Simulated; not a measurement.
# CrWN2 (R3m) in the unnamed code: convergence with wavefunction cutoff

Aim: find how far wavefunction cutoff must go before the results for CrWN2 settle, at r2SCAN. This setting moves, with any that are tied to it; all else stays.

Everything below comes from runs of the unnamed code. Logs are shortened: lines on timing, memory, paths and dates and some standing lists are left out, and cuts for length are marked.

## (1) The structure

Symmetry: R3m, No. 160, trigonal system. Conventional cell: a = 2.857 Å, b = 2.857 Å, c = 15.989 Å, α = 90.00°, β = 90.00°, γ = 120.00°. W (site symmetry 3m) has 6 N at 2.13 to 2.14 Å as nearest neighbours. Around Cr (site symmetry 3m) lie 6 N at 2.11 Å. N (site symmetry 3m) has 3 Cr at 2.11 Å and 3 W at 2.13 Å as nearest neighbours. Around N (site symmetry 3m) lie 3 Cr at 2.11 Å and 3 W at 2.14 Å.

The cell comes from a database or a generator and needn't be the stable form of this composition.

## (2) With wavefunction cutoff 400 eV

File input.yaml:

```yaml
crystal:
  lattice:
    - [1.4284568561, 0.8247199504, 5.3295469576]
    - [-1.4284568561, 0.8247199504, 5.3295469576]
    - [0.0, -1.6494399008, 5.3295469576]
  atoms:
    - { symbol: W, position: [0.001612, 0.001612, 0.001612] }
    - { symbol: Cr, position: [0.167906, 0.167906, 0.167906], spin: 3.0 }
    - { symbol: "N", position: [0.752632, 0.752632, 0.752632] }
    - { symbol: "N", position: [0.583049, 0.583049, 0.583049] }
hamiltonian:
  xc: r2scan
  pseudopotentials: { kind: paw, source: jth }
magnetization:
  spin_polarized: true
kpoints:
  mp_grid: { grid: [9, 9, 9] }
scf:
  occupations: { method: fermi_dirac, width: 0.05 }
output:
  forces: true
  stress: true
  eigenvalues: true
basis:
  ecutwfc: "400 eV"
```

Potentials or basis: JTH PAW.

Run with:

```
$ dft run input.yaml --threads 2 --pin off --max-ram 5632MiB --backend cpu --events-out ev --progress --plain --runs-dir out
```

The log of the run:

```text
Warning: basis.ecutwfc = 400 eV is below the records' recommended 1320 eV, and the density's cutoff is lower with it unless basis.ecutrho_ratio is high enough to keep the records' density cutoff: compare with a run at a higher cutoff
Warning: the checks of this W dataset prove no rule for summing its radial tables, as where they were carried onto another mesh than they were made on, and Gregory's rule is taken, under which a leading mesh point left out moves its sums only by what lay on the interval it spanned. That does not make them correct, and they differ from Quantum ESPRESSO's on this file; a re-export a fraction of a mesh step off can move them. hamiltonian.pseudopotentials.radial_quadrature: simpson_from_first_knot sums it by `pw.x`'s rule; on a PAW file no value gives `pw.x`'s numbers. What more to know: hamiltonian.pseudopotentials.radial_quadrature, in the input reference
Warning: the checks of this Cr dataset prove no rule for summing its radial tables, as where they were carried onto another mesh than they were made on, and Gregory's rule is taken, under which a leading mesh point left out moves its sums only by what lay on the interval it spanned. That does not make them correct, and they differ from Quantum ESPRESSO's on this file; a re-export a fraction of a mesh step off can move them. hamiltonian.pseudopotentials.radial_quadrature: simpson_from_first_knot sums it by `pw.x`'s rule; on a PAW file no value gives `pw.x`'s numbers. What more to know: hamiltonian.pseudopotentials.radial_quadrature, in the input reference
Warning: the checks of this N dataset prove no rule for summing its radial tables, as where they were carried onto another mesh than they were made on, and Gregory's rule is taken, under which a leading mesh point left out moves its sums only by what lay on the interval it spanned. That does not make them correct, and they differ from Quantum ESPRESSO's on this file; a re-export a fraction of a mesh step off can move them. hamiltonian.pseudopotentials.radial_quadrature: simpson_from_first_knot sums it by `pw.x`'s rule; on a PAW file no value gives `pw.x`'s numbers. What more to know: hamiltonian.pseudopotentials.radial_quadrature, in the input reference
Warning: RAYON_NUM_THREADS=2 ignored (pool sized by the plan → 2); use --threads N
basis.fft_grid_basis auto: the FFT boxes are laid along the combinations [[1, 0, -1], [0, 1, -1], [0, 0, 1]] of the cell's own vectors, 2.857, 2.857 and 5.579 Å long. The dense box has 20×20×40 points. Along the cell's own vectors, as sized, it would have 40×40×40, 4.00 times as many. Of the 6 symmetry operations that the crystal satisfies within crystal.symmetry.tolerance (time reversal apart; of a slab, those that keep its plane) the dense box along the cell's own vectors carries 6, and the one as laid loses 4 of those. basis.fft_grid_basis: typed keeps the cell's own vectors: state it where this run's energies or levels are differenced outside the engine with another run's, or held beside a run that keeps those vectors.
Engine: dft, aarch64-unknown-linux-gnu
Pseudopotentials: kind: paw
Pseudopotential: W, paw, valence charge 14, recommended cutoff 1290 eV (normal), W.paw
Pseudopotential: Cr, paw, valence charge 14, recommended cutoff 1230 eV (normal), Cr.paw
Pseudopotential: N, paw, valence charge 5, recommended cutoff 1320 eV (normal), N.paw
Functional definition: r2SCAN
  parameter k0 = 0.174
  parameter k1 = 0.065
  parameter a1 = 4.9479
  exchange = r2scan_x(k0 = k0, k1 = k1, a1 = a1)
  correlation = r2scan_c
Crystal: 4 atoms, lattice volume = 37.672 Å³
Basis set: ecut = 400 eV, 683 PW (Γ), FFT grids on a1−a3, a2−a3, a3, exchange–correlation on 80×80×160 points (64 copies of the dense FFT grid, shifted against one another)
Bands: 25, of which v1, the nominal top of the filled ones, is band 19 counted from 1 (18 counted from 0)
Symmetry: 6 space group operations
Space group: R3m (ITA 160), of the structure as read, at distance tolerance 3.4e-5 Å
Magnetic group: BNS 160.65 (UNI 1295), of the structure as read, at distance tolerance 3.4e-5 Å
k-points: 85 of 729 (time reversal used)
Non-local potential: W, projectors of the file, l = 0: 2, l = 1: 2, l = 2: 2
Non-local potential: Cr, projectors of the file, l = 0: 2, l = 1: 2, l = 2: 2
Non-local potential: N, projectors of the file, l = 0: 2, l = 1: 2
PAW form: soft (Blöchl's): semilocal exchange-correlation on the pseudo side does not see the compensation charge
PAW frozen core: W, regenerated for the run's functional (the file was generated under x = pbe(κ = 0.804, μ = 0.2195149727645171), c = pbe(β = 0.06672455060314922))
PAW frozen core: Cr, regenerated for the run's functional (the file was generated under x = pbe(κ = 0.804, μ = 0.2195149727645171), c = pbe(β = 0.06672455060314922))
[... 35 lines left out ...]
SCF converged after 20 iterations
Magnetization: 2.6741 μB (20.3371 up, 17.6629 down)
Absolute magnetization: 2.7611 μB (∫|ρ↑−ρ↓|, with the PAW one-centre terms)
Spin contamination: 0.0886 ħ² per cell (⟨S²⟩ above its minimum at these occupations)
Per-site moments (μB) at R_I (Å): [(0.01984613252899002, 0.8788893671408858), (2.2458249962123746, 0.868367111100716), (0.004742005917987806, 0.868904213185997), (0.030333928157848113, 0.868367111100716)]
Free energy (F): -14508.473615 eV
Harris-Foulkes:  -14508.473615 eV  (|F-HF|=5.16e-8)
Internal energy: -14508.457707 eV  (E = F + TS)
E sigma→0 (E₀):  -14508.465661 eV
Entropy (-TS):   -0.015908 eV (-3.977 meV/atom)
Fermi energy:    20.792418 eV
--- Per-component energies (eV) ---
  E_band       = -204.407901
  E_kinetic    = 918.743146
  E_local      = -2090.759908  (includes V_loc(G=0)·N_el)
  E_nonlocal   = 312.694780
  E_hartree    = 804.754788
  E_xc         = -452.432856
  E_vxc        = -494.355579  (∫ρ·V_xc dr)
  E_paw        = -10037.351113  (= ΣΔE_a)
  E_vpaw       = -490.987627  (= ΣTr[D̂ρ^β])
  E_aug_tail   = 0.000515  (compensation charges beyond the density's cutoff)
  E_vtau       = 30.746716  (kinetic-family band-sum trace: ∫τ·v_τ [+ j·A + Jᵃ·Aᵃ] dr)
  E_ewald      = -3963.174708
  E_core_change = -0.932353  (= ΣΔE_core)
  E_smearing   = -0.015908  (= −TS)
  E_closure    = -0.000000  (closes the sum)
  Σ components = -14508.473615   (vs F -14508.473615, Δ=0.00e0)
--- Forces (eV/Å), atoms counted from 1 ---
  atom   1  W      0.00000000    -0.00000000    -0.73536252
  atom   2  Cr     0.00000000     0.00000000     0.20817779
  atom   3  N      0.00000000     0.00000000     0.06186846
  atom   4  N      0.00000000     0.00000000     0.46514513
  max |Σ_I F_I| component: 1.71e-4 eV/Å
--- Stress (GPa, compression-positive) ---
       14.251078       0.000000       0.000000
        0.000000      14.251078      -0.000000
        0.000000      -0.000000       8.697048
  P = ⅓ Tr σ = 12.3997 GPa (123.997 kbar)
--- Band table (eV; the first three rows and the last of 170) ---
  k-point 0 ↑: bands = ["-57.1214", "-55.6556", "-25.8847", "-25.7793", "-25.7793", "-20.9118", "-20.2238", "-20.2238", "0.6366", "3.3342", "9.9495", "15.0858", "15.0858", "15.1060", "15.1060", "15.8083", "17.1197", "18.1605", "18.1605", "20.4705", "20.5237", "20.5237", "21.9155", "21.9155", "23.9402"]
  k-point 1 ↑: bands = ["-57.1122", "-55.6519", "-25.8787", "-25.8090", "-25.7862", "-20.8897", "-20.3478", "-20.2509", "0.8986", "3.2806", "10.3170", "14.3769", "14.8440", "14.9280", "15.3356", "15.9008", "16.5654", "18.0392", "18.2378", "20.2100", "20.2851", "21.1326", "21.9768", "22.2716", "23.7063"]
  k-point 2 ↑: bands = ["-57.0887", "-55.6426", "-25.8838", "-25.8633", "-25.8035", "-20.8331", "-20.6526", "-20.3192", "1.5896", "3.1534", "11.1263", "13.1582", "14.1184", "14.7123", "15.3731", "15.5429", "16.5353", "17.6494", "18.5610", "19.7961", "20.0968", "21.6431", "22.6159", "22.9416", "23.9455"]
  k-point 84 ↓: bands = ["-57.0931", "-52.4162", "-22.7726", "-22.4590", "-22.4321", "-20.8824", "-20.3167", "-20.2198", "1.6378", "2.3955", "12.0549", "13.7017", "14.1309", "14.8236", "16.1094", "16.1169", "18.1448", "19.9559", "20.7591", "21.6208", "22.0009", "22.1565", "23.3413", "23.7548", "24.3318"]
```

It took 31 s on 2 threads of Arm Neoverse V2, shared host; peak memory 0.53 GiB.

Results:

| Quantity | Value |
| --- | --- |
| Free energy | -14508.4736 eV |
| Pressure | 12.4 GPa |
| Largest force | 0.735 eV/Å |
| Band gap on the k mesh | none (metal or under the smearing width) |
| Net moment | 2.67 μB per cell |
| Absolute moment | 2.76 μB per cell |
| Site moments | W +0.02; Cr +2.25; N +0.00, +0.03 μB |

## (3) With wavefunction cutoff 500 eV

input.yaml, as its differences from that of step 2:

```diff
@@ -24,2 +24,2 @@
 basis:
-  ecutwfc: "400 eV"
+  ecutwfc: "500 eV"
```

Potentials or basis: JTH PAW.

Run with:

```
$ dft run input.yaml --threads 2 --pin off --max-ram 5632MiB --backend cpu --events-out ev --progress --plain --runs-dir out
```

Wall time 37 s (2 threads of Arm Neoverse V2, shared host); peak memory 0.63 GiB.

What came out:

| Item | Value |
| --- | --- |
| Free energy | -14510.0436 eV |
| Pressure | 7.7 GPa |
| Largest force | 0.756 eV/Å |
| Band gap on the k mesh | none (metal or under the smearing width) |
| Net moment | 2.73 μB per cell |
| Absolute moment | 2.81 μB per cell |
| Site moments | W +0.03; Cr +2.29; N +0.00, +0.03 μB |

## (4) With wavefunction cutoff 600 eV

input.yaml, as its differences from that of step 3:

```diff
@@ -24,2 +24,2 @@
 basis:
-  ecutwfc: "500 eV"
+  ecutwfc: "600 eV"
```

Run with:

```
$ dft run input.yaml --threads 2 --pin off --max-ram 5632MiB --backend cpu --events-out ev --progress --plain --runs-dir out
```

It took 53 s on 2 threads of Arm Neoverse V2, shared host; peak memory 0.67 GiB.

Results:

* Free energy: -14510.4004 eV
* Pressure: 6.5 GPa
* Largest force: 0.750 eV/Å
* Band gap on the k mesh: none (metal or under the smearing width)
* Net moment: 2.73 μB per cell
* Absolute moment: 2.81 μB per cell
* Site moments: W +0.03; Cr +2.30; N +0.00, +0.03 μB

## (5) With wavefunction cutoff 700 eV

input.yaml, as its differences from that of step 4:

```diff
@@ -24,2 +24,2 @@
 basis:
-  ecutwfc: "600 eV"
+  ecutwfc: "700 eV"
```

Run with:

```
$ dft run input.yaml --threads 2 --pin off --max-ram 5632MiB --backend cpu --events-out ev --progress --plain --runs-dir out
```

Run time: 65 s. Hardware: 2 threads of Arm Neoverse V2, shared host; peak memory 0.72 GiB.

What came out:

* Free energy: -14510.4515 eV
* Pressure: 6.6 GPa
* Largest force: 0.749 eV/Å
* Band gap on the k mesh: none (metal or under the smearing width)
* Net moment: 2.73 μB per cell
* Absolute moment: 2.81 μB per cell
* Site moments: W +0.03; Cr +2.30; N +0.00, +0.03 μB

## (6) With wavefunction cutoff 850 eV

input.yaml, as its differences from that of step 5:

```diff
@@ -24,2 +24,2 @@
 basis:
-  ecutwfc: "700 eV"
+  ecutwfc: "850 eV"
```

Potentials or basis: JTH PAW.

Run with:

```
$ dft run input.yaml --threads 2 --pin off --max-ram 5632MiB --backend cpu --events-out ev --progress --plain --runs-dir out
```

Run time: 87 s. Hardware: 2 threads of Arm Neoverse V2, shared host; peak memory 0.86 GiB.

It converged, with:

```
Free energy            : -14510.4667 eV
Pressure               : 6.5 GPa
Largest force          : 0.748 eV/Å
Band gap on the k mesh : none (metal or under the smearing width)
Net moment             : 2.73 μB per cell
Absolute moment        : 2.81 μB per cell
Site moments           : W +0.03; Cr +2.30; N +0.00, +0.03 μB
```

## (7) With wavefunction cutoff 1000 eV

input.yaml, as its differences from that of step 6:

```diff
@@ -24,2 +24,2 @@
 basis:
-  ecutwfc: "850 eV"
+  ecutwfc: "1000 eV"
```

Run with:

```
$ dft run input.yaml --threads 2 --pin off --max-ram 5632MiB --backend cpu --events-out ev --progress --plain --runs-dir out
```

Wall time 2.2 min (2 threads of Arm Neoverse V2, shared host); peak memory 0.88 GiB.

Results (log left out):

```yaml
Free_energy: -14510.4871 eV
Pressure: 6.4 GPa
Largest_force: 0.748 eV/Å
Band_gap_on_the_k_mesh: none (metal or under the smearing width)
Net_moment: 2.73 μB per cell
Absolute_moment: 2.81 μB per cell
Site_moments: W +0.03; Cr +2.30; N +0.00, +0.03 μB
```

## (8) With wavefunction cutoff 1200 eV

input.yaml, as its differences from that of step 7:

```diff
@@ -24,2 +24,2 @@
 basis:
-  ecutwfc: "1000 eV"
+  ecutwfc: "1200 eV"
```

Run with:

```
$ dft run input.yaml --threads 2 --pin off --max-ram 5632MiB --backend cpu --events-out ev --progress --plain --runs-dir out
```

Wall time 2.2 min (2 threads of Arm Neoverse V2, shared host); peak memory 1.1 GiB.

It converged, with:

```yaml
Free_energy: -14510.5056 eV
Pressure: 6.4 GPa
Largest_force: 0.748 eV/Å
Band_gap_on_the_k_mesh: none (metal or under the smearing width)
Net_moment: 2.73 μB per cell
Absolute_moment: 2.81 μB per cell
Site_moments: W +0.03; Cr +2.30; N +0.00, +0.03 μB
```

## (9) With wavefunction cutoff 1400 eV

input.yaml, as its differences from that of step 8:

```diff
@@ -24,2 +24,2 @@
 basis:
-  ecutwfc: "1200 eV"
+  ecutwfc: "1400 eV"
```

Potentials or basis: JTH PAW.

Run with:

```
$ dft run input.yaml --threads 2 --pin off --max-ram 5632MiB --backend cpu --events-out ev --progress --plain --runs-dir out
```

It took 2.5 min on 2 threads of Arm Neoverse V2, shared host; peak memory 1.2 GiB.

Results (log left out):

* Free energy: -14510.5117 eV
* Pressure: 6.4 GPa
* Largest force: 0.748 eV/Å
* Band gap on the k mesh: none (metal or under the smearing width)
* Net moment: 2.73 μB per cell
* Absolute moment: 2.81 μB per cell
* Site moments: W +0.03; Cr +2.30; N +0.00, +0.03 μB

## (10) With wavefunction cutoff 1700 eV

input.yaml, as its differences from that of step 9:

```diff
@@ -24,2 +24,2 @@
 basis:
-  ecutwfc: "1400 eV"
+  ecutwfc: "1700 eV"
```

Run with:

```
$ dft run input.yaml --threads 2 --pin off --max-ram 5632MiB --backend cpu --events-out ev --progress --plain --runs-dir out
```

Wall time 3.2 min (2 threads of Arm Neoverse V2, shared host); peak memory 1.6 GiB.

The run converged. Its results:

```yaml
Free_energy: -14510.5139 eV
Pressure: 6.4 GPa
Largest_force: 0.748 eV/Å
Band_gap_on_the_k_mesh: none (metal or under the smearing width)
Net_moment: 2.73 μB per cell
Absolute_moment: 2.81 μB per cell
Site_moments: W +0.03; Cr +2.30; N +0.00, +0.03 μB
```

## (11) Summary

```csv
wavefunction cutoff,"energy less the tightest run, at zero smearing (meV/atom)",pressure (GPa),largest force (eV/Å),absolute moment (μB),SCF cycles,CPU time (s),peak memory (GiB)
400 eV,510.04,12.40,0.735,2.76,20,60,0.53
500 eV,117.58,7.71,0.756,2.81,19,72,0.63
600 eV,28.37,6.55,0.750,2.81,21,100,0.67
700 eV,15.61,6.60,0.749,2.81,20,130,0.72
850 eV,11.81,6.48,0.748,2.81,20,170,0.86
1000 eV,6.70,6.45,0.748,2.81,21,250,0.88
1200 eV,2.08,6.43,0.748,2.81,21,250,1.1
1400 eV,0.56,6.43,0.748,2.81,20,290,1.2
1700 eV,0.00,6.42,0.748,2.81,20,380,1.6
```

Against the tightest run, the energy stays within 1 meV/atom from 1400 eV on; the pressure stays within 0.1 GPa from 850 eV on; the largest force stays within 0.005 eV/Å from 600 eV on; the absolute moment stays within 0.02 μB from 500 eV on. The tightest run that finished is the yardstick and may itself not be fully converged.

Caveats: the magnetic or orbital state may not be the lowest; a cell with one magnetic atom can't hold antiferromagnetic order, which such compounds often take.
